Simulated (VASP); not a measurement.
# ZrSe₂: relaxed cell and band gap, by functional and dispersion

ZrSe₂, P-3m1 (no. 164), 3 atoms in the cell.

| Functional | Dispersion | Volume (Å³/atom) | Change from the starting volume (fraction) | Gap, path and mesh (eV) | Dispersion term (eV/cell) | Time (s) |
|---|---|---|---|---|---|---|
| PBE | D4 | 25.03 | -0.029 | 0.16 | -0.947 | 94 |
| BLYP | D3 | 26.82 | 0.040 | 0.39 | -1.426 | 225 |
| BEEF-vdW | in the functional | 28.02 | 0.087 | 0.49 | – | 678 |
| PBE | TS+SCS | 24.53 | -0.049 | 0.00 | -0.895 | 442 |

Limits: row 4: A zero gap at this level doesn't show that the crystal is a metal.

## Input of the first row

INCAR.step1:
```
SYSTEM = ZrSe2
ALGO = Normal ; EDIFF = 1E-7
EDIFFG = -0.002 ; ENCUT = 600
GGA = PE ; GGA_COMPAT = .False.
IBRION = 2 ; ISIF = 3
ISMEAR = 0 ; IVDW = 13
KPAR = 4 ; LASPH = .True.
LCHARG = .False. ; LREAL = .False.
LWAVE = .False. ; NELM = 150
NSW = 60 ; PREC = Accurate
SIGMA = 0.02
```

INCAR.step2, as INCAR.step1 but for:
```
- NSW = 60
+ NSW = 40
```

INCAR.step3, as INCAR.step2 but for:
```
- EDIFFG = -0.002
- IBRION = 2
- ISIF = 3
- NSW = 40
+ ISIF = 2
+ NBANDS = 19
```

KPOINTS:
```
k-points
0
Gamma
  6 6 3
```

KPOINTS_OPT:
```
path GMKGALHA,LM,KH
8
line-mode
reciprocal
 0.0000000000  0.0000000000  0.0000000000  G
 0.5000000000  0.0000000000  0.0000000000  M

 0.5000000000  0.0000000000  0.0000000000  M
 0.3333333333  0.3333333333  0.0000000000  K

 0.3333333333  0.3333333333  0.0000000000  K
 0.0000000000  0.0000000000  0.0000000000  G

 0.0000000000  0.0000000000  0.0000000000  G
 0.0000000000  0.0000000000  0.5000000000  A

 0.0000000000  0.0000000000  0.5000000000  A
 0.5000000000  0.0000000000  0.5000000000  L

 0.5000000000  0.0000000000  0.5000000000  L
 0.3333333333  0.3333333333  0.5000000000  H

 0.3333333333  0.3333333333  0.5000000000  H
 0.0000000000  0.0000000000  0.5000000000  A

 0.5000000000  0.0000000000  0.5000000000  L
 0.5000000000  0.0000000000  0.0000000000  M

 0.3333333333  0.3333333333  0.0000000000  K
 0.3333333333  0.3333333333  0.5000000000  H
```

POSCAR.step1:
```
ZrSe2
1.0
    3.7980000000      0.0000000000      0.0000000000
   -1.8990000000      3.2891644836      0.0000000000
    0.0000000000      0.0000000000      6.1920000000
Zr Se
1 2
Direct
    0.0000000000      0.0000000000      0.0000000000
    0.6666666667      0.3333333333      0.7500000000
    0.3333333333      0.6666666667      0.2500000000
```

Commands (each step's output is kept before the next begins):
```
cat potpaw_PBE.64/Zr_sv/POTCAR potpaw_PBE.64/Se/POTCAR > POTCAR
cp INCAR.step1 INCAR
cp POSCAR.step1 POSCAR
mpirun -np 4 vasp_std > vasp.out
cp CONTCAR POSCAR
rm WAVECAR CHG
cp INCAR.step2 INCAR
mpirun -np 4 vasp_std > vasp.out
cp CONTCAR POSCAR
rm WAVECAR CHG
cp INCAR.step3 INCAR
mpirun -np 4 vasp_std > vasp.out
```

Changes of the last row against the first:
```
(all steps)
- IVDW = 13
+ IVDW = 2
+ LVDWSCS = True
```

VASP 6.6.1 took 94 s on 4 cores (AMD EPYC 9R45 (Zen 5)), a shared host.
